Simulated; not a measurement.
# BeH2O2: field gradients at two levels of theory

Cell: an entry of the Crystallography Open Database (COD) whose atoms were relaxed with PBE, the cell held.

Space group P2_12_12_1 (No. 19); a = 4.5260, b = 4.6318, c = 7.0192 Å.

| site | Wyckoff | site symmetry | x | y | z |
| --- | --- | --- | --- | --- | --- |
| Be | 4a | 1 | 0.0424 | 0.6925 | 0.6261 |
| H5 | 4a | 1 | 0.2755 | 0.0900 | 0.5793 |
| H9 | 4a | 1 | 0.3537 | 0.4106 | 0.7849 |
| O13 | 4a | 1 | 0.1717 | 0.1139 | 0.0566 |
| O17 | 4a | 1 | 0.1565 | 0.3939 | 0.7253 |

One atom of each set is listed.

First run. The numbers come from a DFT calculation (PBE, plane waves and PAW, scalar-relativistic, 420 eV cutoff, Γ-centred 5×5×3 k-points, Fermi–Dirac smearing 0.02 eV).

| site | V_zz (10²¹ V/m²) | η |
| --- | --- | --- |
| Be | 0.065 | 0.72 |
| H5 | 3.37 | 0.05 |
| H9 | 3.32 | 0.05 |
| O13 | 9.93 | 0.53 |
| O17 | 9.81 | 0.50 |

Second run. The same atoms and settings, except that the functional is r2SCAN and the cutoff is 500 eV.

(1) Given the first result, estimate the second.

Answers

(1) 

| site | V_zz | η | change of V_zz |
| --- | --- | --- | --- |
| Be | 0.062 | 0.72 | 0.00 |
| H5 | 3.28 | 0.06 | -0.09 |
| H9 | 3.23 | 0.05 | -0.09 |
| O13 | 10.38 | 0.48 | +0.45 |
| O17 | 10.28 | 0.46 | +0.47 |

The largest change of V_zz is on O17, from 9.81 to 10.28. In per cent, |V_zz| changes by -3 on H, +4 to +5 on O (all sites that start above 0.5).

For the second run: The largest force is 0.4 eV/Å, so the atoms aren't at the calculated equilibrium and relaxing them would move these values.

Run times: of two timed runs behind this (inputs of 20 atoms), the shorter needed 42 s of wall time and the longer 59 s, on one thread of Arm Neoverse V1. Launch command: `dft run input.yaml --threads 1 --pin off --max-ram 2560MiB --backend cpu --events-out ev --progress --plain --runs-dir out`. The hosts were shared, so the times are rough. The program was a development build.
